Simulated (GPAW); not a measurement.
The system is SiO2.

```
CELL_PARAMETERS angstrom
3.97557 2.29530 2.61654
-3.97557 2.29530 2.61654
0.00000 -4.59060 2.61654
ATOMIC_POSITIONS crystal
Si 0.28433 0.50000 0.71567
Si 0.50000 0.71567 0.28433
Si 0.71567 0.28433 0.50000
O 0.33352 0.66648 0.00000
O 0.66648 0.00000 0.33352
O 0.00000 0.33352 0.66648
O 0.69051 0.50000 0.30949
O 0.50000 0.30949 0.69051
O 0.30949 0.69051 0.50000
```

The cell comes from a database or a generator and needn't be the stable form of this composition.

Base run:

```yaml
Program: GPAW 26.7.0
Functional: LDA
Potentials_or_basis: the program's PAW data sets (release 1.2.1) made for this functional
Cutoff: 800 eV
Basis: pw
k_mesh: 4 × 4 × 4
Occupations: fermi-dirac, width 0.05 eV
Spin: no spin polarisation
```

Its results: band gap on the k mesh 5.59 eV, direct; pressure 1.5 GPa; largest force 0.243 eV/Å.

Task: The run is repeated on the same cell with these changes: functional from LDA to RPBE. What comes out?

Result: Band gap on the k mesh 5.85 eV, direct; pressure 9.2 GPa; largest force 0.912 eV/Å.

RPBE binds less tightly than LDA, so the same cell stands under more pressure.

Wall time of the runs with 9 atoms in the input: LDA single point, 72 s; RPBE single point, 74 s. They ran on one thread of Arm Neoverse V2. This isn't a like-for-like benchmark. The hosts were shared with other jobs.
